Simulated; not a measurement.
# LuSb (Fm-3m): further runs

Aim: see how the results for LuSb move with the level of theory and the settings. Levels: revPBE+D4, BLYP+D3(BJ). Tasks: relaxation of cell and atoms.

Program: an electronic-structure code. These are calculated values, not measurements. Logs are shortened: lines on timing, memory, paths and dates and some standing lists are left out, and cuts for length are marked.

### Step 1. Starting point

The structure is cubic, space group Fm-3m (No. 225). The conventional cell has a = 6.079 Å, b = 6.079 Å, c = 6.079 Å, α = 90.00°, β = 90.00°, γ = 90.00°. Around Lu (site symmetry m-3m) lie 6 Sb at 3.04 Å. Sb (site symmetry m-3m) has 6 Lu at 3.04 Å as nearest neighbours.

The cell is a database's computed one.

### Step 2. Relaxation of cell and atoms, revPBE+D4

input.yaml

```yaml
crystal:
  lattice:
    - [0.0, 3.0393308489, 3.0393308489]
    - [3.0393308489, 0.0, 3.0393308489]
    - [3.0393308489, 3.0393308489, 0.0]
  atoms:
    - { symbol: Lu, position: [0.0, 0.0, 0.0] }
    - { symbol: Sb, position: [0.5, 0.5, 0.5] }
hamiltonian:
  xc: revpbe
  pseudopotentials: { kind: paw }
  dispersion: d4
kpoints:
  mp_grid: { grid: [8, 8, 8] }
scf:
  occupations: { method: fermi_dirac, width: 0.05 }
output:
  forces: true
  stress: true
  write_density: true
  write_potential: true
  elf: true
  volumetric_format: npy
relax:
  f_tol: 0.01
  max_steps: 40
  cell: { stress_tol: 0.05 }
```

Potentials or basis: built-in PAW.

Command:

```console
> dft run input.yaml --threads 2 --pin off --max-ram 5632MiB --backend cpu --events-out ev --progress --plain --runs-dir out
```

Output:

```text
Warning: RAYON_NUM_THREADS=2 ignored (pool sized by the plan → 2); use --threads N
Engine: dft, x86_64-unknown-linux-gnu
Pseudopotentials: kind: paw
Pseudopotential: Lu, paw, valence charge 25, recommended cutoff 420 eV (normal), Lu.paw
Pseudopotential: Sb, paw, valence charge 15, recommended cutoff 420 eV (normal), Sb.paw
Functional definition: revPBE
  parameter kappa = 1.245
  parameter beta = 0.06672455060314922
  exchange = pbe_x(kappa = kappa, mu = beta*pi^2/3)
  correlation = pbe_c(beta = beta)
Crystal: 2 atoms, lattice volume = 56.152 Å³
Basis set: ecut = 420 eV, 1067 PW (Γ), exchange–correlation on 60×60×60 points (8 copies of the dense FFT grid, shifted against one another)
Bands: 24, of which v1, the nominal top of the filled ones, is band 20 counted from 1 (19 counted from 0)
Symmetry: 48 space group operations
Space group: Fm-3m (ITA 225), of the structure as read, at distance tolerance 3.8e-5 Å
k-points: 29 of 512
Non-local potential: Lu, projectors of the file, l = 0: 3, l = 1: 2, l = 2: 2, l = 3: 3
Non-local potential: Sb, projectors of the file, l = 0: 2, l = 1: 2, l = 2: 2, l = 3: 2
PAW form: soft (Blöchl's): semilocal exchange-correlation on the pseudo side does not see the compensation charge
PAW frozen core: Lu, regenerated for the run's functional, and the local potential with it (the file was generated under x = pbe(κ = 0.804, μ = 0.2195149727645171), c = pbe(β = 0.06672455060314922))
PAW frozen core: Sb, regenerated for the run's functional, and the local potential with it (the file was generated under x = pbe(κ = 0.804, μ = 0.2195149727645171), c = pbe(β = 0.06672455060314922))
PAW one-centre angular grid: Lu, 590 points (default); XC on 64 Gauss nodes
PAW one-centre angular grid: Sb, 590 points (default); XC on 64 Gauss nodes
Initial density: superposition of atomic densities (neutral atoms: chi_scale 0, normalization atom), corrected by the library's trained network
Initial wavefunctions: pseudopotential atomic-orbital guess
Functional: x = revpbe(κ = 1.245, μ = 0.2195149727645171), c = pbe(β = 0.06672455060314922)
SCF iter   1: F=—  HF=-21234.923700 eV  |F-HF|=—  |Δ(HF+E_count)|=         —  Δρ=1.74e-3  dr2=9.27e-4  ethr=1.77e-3  ⟨swp⟩=5.3  Hψ=3321  notcnv=0
preconditioner: auto → none  [insulator: Δε(μ)=0.268 eV  Ē_g=17.408 eV  σ=0.050 eV  W_gap=0.64  n_scr=14 (ndim 8)  ℏωp=30.5 eV  f_vac=0.000  D(μ)=0.37/eV (n_scr^D=0)  ε∞_Penn≈4.1]
SCF iter   2: F=—  HF=-21234.921519 eV  |F-HF|=—  |Δ(HF+E_count)|=   2.18e-3  Δρ=9.11e-4  dr2=2.51e-4  ethr=2.32e-6  ⟨swp⟩=3.0  Hψ=2125  notcnv=0
SCF iter   3: F=—  HF=-21234.921280 eV  |F-HF|=—  |Δ(HF+E_count)|=   2.38e-4  Δρ=7.26e-4  dr2=1.45e-4  ethr=6.28e-7  ⟨swp⟩=2.9  Hψ=1438  notcnv=0
SCF iter   4: F=—  HF=-21234.921379 eV  |F-HF|=—  |Δ(HF+E_count)|=   9.85e-5  Δρ=1.96e-4  dr2=2.98e-5  ethr=3.62e-7  ⟨swp⟩=2.0  Hψ=1070  notcnv=0
SCF iter   5: F=—  HF=-21234.921384 eV  |F-HF|=—  |Δ(HF+E_count)|=   5.29e-6  Δρ=5.30e-5  dr2=7.96e-7  ethr=7.46e-8  ⟨swp⟩=2.0  Hψ=1275  notcnv=0
SCF iter   6: F=—  HF=-21234.921382 eV  |F-HF|=—  |Δ(HF+E_count)|=   2.29e-6  Δρ=9.34e-6  dr2=2.65e-8  ethr=2.50e-10  ⟨swp⟩=9.6  Hψ=7284  notcnv=0
SCF iter   7: F=-21234.921382 eV  HF=-21234.921382 eV  |F-HF|=2.80e-8  |Δ(HF+E_count)|=   2.13e-8  Δρ=3.16e-6  dr2=2.24e-9  ethr=6.64e-11  ⟨swp⟩=10.2  Hψ=5360  notcnv=0
SCF 1 converged in 7 iterations: F = -21234.921382 eV  dr2 = 2.24e-9
relax step   1: F+E_penalty+E_count = -21234.92138185 eV  Δ(F+E_penalty+E_count) = +0.000e0 eV  max|allowed force component| = 2.656e-29 eV/Å  Δτ_max = 0.0000 Å  P = -1.337 GPa  Ω = 56.152 Å³  (7 SCF iters, dr2 threshold 1.00e-7 eV, accepted)
Crystal: 2 atoms, lattice volume = 54.067 Å³
Initial density: handed on by an earlier stage of this run
Initial wavefunctions: those handed on with the density
iter 1 solved again at ethr=1.18e-5 eV; its pass at ethr=3.10e-3 eV (dr2=4.70e-3 eV) is discarded
SCF iter   1: F=—  HF=-21234.925514 eV  |F-HF|=—  |Δ(HF+E_count)|=         —  Δρ=2.05e-3  dr2=4.98e-3  ethr=1.18e-5  ⟨swp⟩=2.0  Hψ=4846  notcnv=0
preconditioner: auto → none  [insulator: Δε(μ)=0.149 eV  Ē_g=17.438 eV  σ=0.050 eV  W_gap=0.53  n_scr=14 (ndim 8)  ℏωp=31.1 eV  f_vac=0.000  D(μ)=0.46/eV (n_scr^D=0)  ε∞_Penn≈4.2]
SCF iter   2: F=—  HF=-21234.923790 eV  |F-HF|=—  |Δ(HF+E_count)|=   1.72e-3  Δρ=8.47e-4  dr2=3.42e-4  ethr=1.18e-5  ⟨swp⟩=2.7  Hψ=1387  notcnv=0
SCF iter   3: F=—  HF=-21234.923721 eV  |F-HF|=—  |Δ(HF+E_count)|=   6.91e-5  Δρ=2.76e-4  dr2=4.06e-5  ethr=8.56e-7  ⟨swp⟩=2.3  Hψ=1417  notcnv=0
SCF iter   4: F=—  HF=-21234.923715 eV  |F-HF|=—  |Δ(HF+E_count)|=   5.06e-6  Δρ=2.29e-4  dr2=1.54e-5  ethr=1.01e-7  ⟨swp⟩=3.1  Hψ=1626  notcnv=0
SCF iter   5: F=—  HF=-21234.923719 eV  |F-HF|=—  |Δ(HF+E_count)|=   3.66e-6  Δρ=1.08e-4  dr2=3.72e-6  ethr=3.84e-8  ⟨swp⟩=2.0  Hψ=942  notcnv=0
SCF iter   6: F=—  HF=-21234.923720 eV  |F-HF|=—  |Δ(HF+E_count)|=   1.12e-6  Δρ=2.55e-5  dr2=2.23e-7  ethr=9.30e-9  ⟨swp⟩=2.0  Hψ=1209  notcnv=0
SCF iter   7: F=-21234.923720 eV  HF=-21234.923720 eV  |F-HF|=1.10e-8  |Δ(HF+E_count)|=   1.32e-7  Δρ=6.06e-6  dr2=1.12e-8  ethr=5.00e-10  ⟨swp⟩=11.2  Hψ=6459  notcnv=0
SCF 2 converged in 7 iterations: F = -21234.923720 eV  dr2 = 1.12e-8
relax step   2: F+E_penalty+E_count = -21234.92372036 eV  Δ(F+E_penalty+E_count) = -2.339e-3 eV  max|allowed force component| = 1.242e-29 eV/Å  Δτ_max = 0.0000 Å  P = +1.135 GPa  Ω = 54.067 Å³  energy of the carried Pulay correction = +5.404e-4 eV  (7 SCF iters, dr2 threshold 2.00e-7 eV, accepted)
Crystal: 2 atoms, lattice volume = 55.005 Å³
iter 1 solved again at ethr=1.69e-6 eV; its pass at ethr=3.10e-3 eV (dr2=6.75e-4 eV) is discarded
SCF iter   1: F=—  HF=-21234.927050 eV  |F-HF|=—  |Δ(HF+E_count)|=         —  Δρ=9.44e-4  dr2=1.09e-3  ethr=1.69e-6  ⟨swp⟩=3.0  Hψ=4946  notcnv=0
eigensolver tolerance schedule calibrated: the retry pair's looser diagonalisation under-reported the residual by θ = 0.38 (0.12/decade); ethr = c·dr2/N_el runs at the constant in force after the calibration composes with the one it found (an armed cap, an earlier calibration), c = 7.2e-2
preconditioner: auto → none  [insulator: Δε(μ)=0.235 eV  Ē_g=17.440 eV  σ=0.050 eV  W_gap=0.62  n_scr=14 (ndim 8)  ℏωp=30.9 eV  f_vac=0.000  D(μ)=0.38/eV (n_scr^D=0)  ε∞_Penn≈4.1]
SCF iter   2: F=—  HF=-21234.926668 eV  |F-HF|=—  |Δ(HF+E_count)|=   3.81e-4  Δρ=3.95e-4  dr2=7.68e-5  ethr=1.69e-6  ⟨swp⟩=2.0  Hψ=1228  notcnv=0
SCF iter   3: F=—  HF=-21234.926656 eV  |F-HF|=—  |Δ(HF+E_count)|=   1.23e-5  Δρ=1.24e-4  dr2=8.71e-6  ethr=1.39e-7  ⟨swp⟩=2.8  Hψ=1572  notcnv=0
SCF iter   4: F=—  HF=-21234.926654 eV  |F-HF|=—  |Δ(HF+E_count)|=   1.72e-6  Δρ=1.03e-4  dr2=3.22e-6  ethr=1.58e-8  ⟨swp⟩=3.0  Hψ=1588  notcnv=0
SCF iter   5: F=—  HF=-21234.926655 eV  |F-HF|=—  |Δ(HF+E_count)|=   8.95e-7  Δρ=4.41e-5  dr2=6.55e-7  ethr=5.83e-9  ⟨swp⟩=2.0  Hψ=1068  notcnv=0
SCF iter   6: F=-21234.926656 eV  HF=-21234.926656 eV  |F-HF|=7.70e-9  |Δ(HF+E_count)|=   2.20e-7  Δρ=1.02e-5  dr2=3.38e-8  ethr=3.62e-10  ⟨swp⟩=11.5  Hψ=6615  notcnv=0
SCF 3 converged in 6 iterations: F = -21234.926656 eV  dr2 = 3.38e-8
  Residual-converged pass: ⟨swp⟩=1.0  Hψ=812  notcnv=0  max |occ|·‖R‖ = 7.0e-9 eV (tolerance 1.0e-8 eV)  dr2=3.38e-8  dr2_onsite=1.24e-8  max |Δocc| = 3.4e-11
relax step   3: F+E_penalty+E_count = -21234.92665556 eV  Δ(F+E_penalty+E_count) = -2.935e-3 eV  max|allowed force component| = 1.467e-29 eV/Å  Δτ_max = 0.0000 Å  P = -0.032 GPa  Ω = 55.005 Å³  energy of the carried Pulay correction = +2.948e-4 eV  (6 SCF iters, dr2 threshold 2.00e-7 eV, accepted)
Initial wavefunctions: pseudopotential atomic-orbital guess (no wavefunctions were taken with the density)
iter 1 solved again at ethr=4.92e-8 eV; its pass at ethr=3.10e-3 eV (dr2=1.97e-5 eV) is discarded
SCF iter   1: F=—  HF=-21234.926337 eV  |F-HF|=—  |Δ(HF+E_count)|=         —  Δρ=2.36e-5  dr2=5.64e-8  ethr=4.92e-8  ⟨swp⟩=6.0  Hψ=6566  notcnv=0
preconditioner: auto → none  [insulator: Δε(μ)=0.219 eV  Ē_g=17.431 eV  σ=0.050 eV  W_gap=0.61  n_scr=14 (ndim 8)  ℏωp=30.9 eV  f_vac=0.000  D(μ)=0.39/eV (n_scr^D=0)  ε∞_Penn≈4.1]
SCF iter   2: F=—  HF=-21234.926342 eV  |F-HF|=—  |Δ(HF+E_count)|=   5.02e-6  Δρ=1.53e-5  dr2=6.47e-8  ethr=1.41e-10  ⟨swp⟩=3.1  Hψ=1829  notcnv=0
SCF iter   3: F=—  HF=-21234.926342 eV  |F-HF|=—  |Δ(HF+E_count)|=   1.64e-8  Δρ=8.43e-6  dr2=8.36e-9  ethr=1.41e-10  ⟨swp⟩=2.9  Hψ=1384  notcnv=0
SCF iter   4: F=—  HF=-21234.926342 eV  |F-HF|=—  |Δ(HF+E_count)|=   1.81e-8  Δρ=3.00e-6  dr2=1.20e-9  ethr=2.09e-11  ⟨swp⟩=2.1  Hψ=1231  notcnv=0
SCF iter   5: F=—  HF=-21234.926342 eV  |F-HF|=—  |Δ(HF+E_count)|=   2.89e-9  Δρ=8.70e-7  dr2=1.22e-10  ethr=3.00e-12  ⟨swp⟩=2.1  Hψ=1302  notcnv=0
SCF iter   6: F=-21234.926342 eV  HF=-21234.926342 eV  |F-HF|=0.00e0  |Δ(HF+E_count)|=  2.80e-10  Δρ=1.10e-7  dr2=3.67e-12  ethr=1.00e-12  ⟨swp⟩=7.6  Hψ=5245  notcnv=0
SCF 4 converged in 6 iterations: F = -21234.926342 eV  dr2 = 3.67e-12
relax step   4: F+E_penalty+E_count = -21234.92634180 eV  Δ(F+E_penalty+E_count) = +3.138e-4 eV  max|allowed force component| = 7.363e-30 eV/Å  Δτ_max = 0.0000 Å  P = -0.034 GPa  Ω = 55.005 Å³  stress off target by 3.37e-2 GPa  SCF on the basis re-selected at this cell (its energy is not comparable with the rows above)  (6 SCF iters)
basis re-selected at this cell: Δ(F+E_penalty+E_count) = +3.138e-4 eV, ΔP = -0.001 GPa vs the last step (what re-selecting the basis moved, of the pressure what is left beyond the Pulay correction that the steps carried, after the strain that the cell walked since its last selection, with what the two solves' SCF thresholds leave and, on support functions, any second-order correction that the steps lacked; it is no measure of the basis error at this ecutwfc). This SCF's stress stands 3.37e-2 GPa from its target on what of the cell is left free (relax.cell.stress_tol is 5.00e-2 GPa) and its largest allowed force component is 7.36e-30 eV/Å (relax.f_tol is 1.00e-2 eV/Å): within both
SCF converged after 6 iterations
Free energy (F): -21234.926342 eV
Harris-Foulkes:  -21234.926342 eV  (|F-HF|=0.00e0)
Internal energy: -21234.923164 eV  (E = F + TS)
E sigma→0 (E₀):  -21234.924753 eV
Entropy (-TS):   -0.003177 eV (-1.589 meV/atom)
Fermi energy:    12.782394 eV
--- Per-component energies (eV) ---
  E_band       = -153.096198
  E_kinetic    = 627.267568
  E_local      = -8486.321623  (includes V_loc(G=0)·N_el)
  E_nonlocal   = 938.384408
  E_hartree    = 3633.727440
  E_xc         = -358.224334
  E_vxc        = -356.073018  (∫ρ·V_xc dr)
  E_paw        = -11966.007253  (= ΣΔE_a)
  E_vpaw       = -143.808419  (= ΣTr[D̂ρ^β])
  E_aug_tail   = 0.000034  (compensation charges beyond the density's cutoff)
  E_ewald      = -5622.515219
  E_disp       = -1.112349  (pairwise vdW)
  E_core_change = -0.121838  (= ΣΔE_core)
  E_smearing   = -0.003177  (= −TS)
  E_closure    = 0.000000  (closes the sum)
  Σ components = -21234.926342   (vs F -21234.926342, Δ=0.00e0)
--- Forces (eV/Å), atoms counted from 1 ---
  atom   1  Lu    -0.00000000     0.00000000     0.00000000
  atom   2  Sb     0.00000000     0.00000000     0.00000000
  max |Σ_I F_I| component: 1.42e-29 eV/Å
--- Stress (GPa, compression-positive) ---
       -0.033749      -0.000000      -0.000000
       -0.000000      -0.033749      -0.000000
       -0.000000      -0.000000      -0.033749
  P = ⅓ Tr σ = -0.0337 GPa (-0.337 kbar)
--- Band table (eV; the first three rows and the last of 29) ---
  k-point 0: bands = ["-43.7951", "-15.3720", "-15.3720", "-15.3354", "-15.3354", "-15.3354", "-14.4519", "-14.4519", "-14.4519", "2.2920", "7.4455", "7.4455", "7.4455", "7.4617", "7.4905", "7.4905", "7.4905", "13.6311", "13.6311", "13.6311", "14.0145", "14.0145", "14.0145", "14.7427"]
  k-point 1: bands = ["-43.7949", "-15.3816", "-15.3816", "-15.3361", "-15.3350", "-15.3350", "-14.4605", "-14.4417", "-14.4417", "2.4777", "7.4439", "7.4505", "7.4505", "7.4636", "7.4878", "7.4878", "7.4907", "12.0407", "12.6859", "12.6859", "14.3112", "14.3112", "14.4966", "15.8499"]
  k-point 2: bands = ["-43.7944", "-15.4040", "-15.4040", "-15.3381", "-15.3335", "-15.3335", "-14.4810", "-14.4177", "-14.4177", "2.9955", "7.4418", "7.4633", "7.4633", "7.4683", "7.4815", "7.4815", "7.4911", "10.1292", "11.7225", "11.7225", "14.7003", "14.8655", "14.8655", "17.5341"]
  k-point 28: bands = ["-43.7934", "-15.4127", "-15.3710", "-15.3346", "-15.3346", "-15.3277", "-14.4885", "-14.4885", "-14.4268", "4.0847", "7.4597", "7.4686", "7.4686", "7.4785", "7.4785", "7.4807", "7.4975", "9.9737", "9.9737", "10.0666", "15.1963", "15.3834", "15.3834", "16.9394"]
--- Relaxed structure (3 steps of the walk, 3 accepted, 1 SCFs on fresh bases) ---
  F+E_penalty+E_count = -21234.92634180 eV   max|allowed force component| = 7.363e-30 eV/Å   (the final SCF, on the basis selected at the relaxed cell)
  cell:  # Å, volume = 55.0049 Å³
    - [-7.1335208460538254e-34, 3.018495856840518, 3.018495856840518]
    - [3.018495856840518, -5.350140634540369e-34, 3.018495856840518]
    - [3.018495856840518, 3.018495856840518, 4.331066227961251e-34]
  atoms:
    - { symbol: Lu, position: [-1.6501798628577714e-36, 3.465377712034338e-36, 2.4752697943016655e-36] }
    - { symbol: Sb, position: [0.5, 0.5, 0.5] }
```

It took 4 s on 2 threads of Intel Xeon Platinum 8488C (Sapphire Rapids), shared host; peak memory 0.44 GiB.

Results:

```yaml
Free_energy: -21234.9263 eV
Relaxed_volume: 27.50 Å³/atom
Relaxed_cell: a = 4.269 Å, b = 4.269 Å, c = 4.269 Å, α = 60.00°, β = 60.00°, γ = 60.00°
Space_group_after_relaxing_to_0.05_Å: Fm-3m (No. 225)
Energy_gained_by_relaxing: 2.5 meV/atom
Ionic_steps: 4
Pressure_after_relaxing: 0.0 GPa
Band_gap_on_the_k_mesh: none (metal or under the smearing width)
```

Step by step:
| step | energy change (eV) | largest force (eV/Å) | volume (Å³) |
| --- | --- | --- | --- |
| 1 | 0.0000 | 0.0000 | 56.15 |
| 2 | -0.0023 | 0.0000 | 54.07 |
| 3 | -0.0053 | 0.0000 | 55.00 |
| 4 | -0.0050 | 0.0000 | 55.00 |

Final structure:
```
Lu Sb
1.0
     0.00000    3.01850    3.01850
     3.01850    0.00000    3.01850
     3.01850    3.01850    0.00000
Lu Sb
1 1
Direct
  0.00000 0.00000 0.00000
  0.50000 0.50000 0.50000
```

Caveat: the plane-wave basis is chosen anew once the cell has moved, so the energies of steps on either side of that aren't comparable; pairwise dispersion overbinds metals, which lowers pressure and volume; the PAW data sets come from PBE, with cores solved anew for the run's functional, which leaves a small shift of forces and pressure. The run has no spin-orbit coupling, so splittings on Lu, Sb are missing.

### Step 3. Relaxation of cell and atoms, BLYP+D3(BJ)

input.yaml, as its differences from that of step 2:

```diff
@@ -9,5 +9,5 @@
 hamiltonian:
-  xc: revpbe
+  xc: blyp
   pseudopotentials: { kind: paw }
-  dispersion: d4
+  dispersion: d3bj
 kpoints:
@@ -19,6 +19,2 @@
   stress: true
-  write_density: true
-  write_potential: true
-  elf: true
-  volumetric_format: npy
 relax:
```

Potentials or basis: built-in PAW.

Command:

```console
> dft run input.yaml --threads 2 --pin off --max-ram 5632MiB --backend cpu --events-out ev --progress --plain --runs-dir out
```

Wall time 4 s (2 threads of Intel Xeon Platinum 8488C (Sapphire Rapids), shared host); peak memory 0.43 GiB.

It converged, with:

* Free energy: -21261.2686 eV
* Relaxed volume: 27.00 Å³/atom
* Relaxed cell: a = 4.243 Å, b = 4.243 Å, c = 4.243 Å, α = 60.00°, β = 60.00°, γ = 60.00°
* Space group after relaxing (to 0.05 Å): Fm-3m (No. 225)
* Energy gained by relaxing: 8.7 meV/atom
* Ionic steps: 5
* Pressure after relaxing: 0.0 GPa

The path:
```csv
step,energy change (eV),largest force (eV/Å),volume (Å³)
1,0.0000,0.0000,56.15
2,-0.0062,0.0000,52.31
3,-0.0178,0.0000,54.10
4,-0.0178,0.0000,54.01
5,-0.0173,0.0000,54.01
```

Final structure:
```xyz
2
Lattice="0.0000 3.0001 3.0001 3.0001 0.0000 3.0001 3.0001 3.0001 0.0000" Properties=species:S:1:pos:R:3 pbc="T T T"
Lu    0.0000    0.0000    0.0000
Sb    3.0001    3.0001    3.0001
```

Caveat: the plane-wave basis is chosen anew once the cell has moved, so the energies of steps on either side of that aren't comparable; the PAW data sets come from PBE, with cores solved anew for the run's functional, which leaves a small shift of forces and pressure.
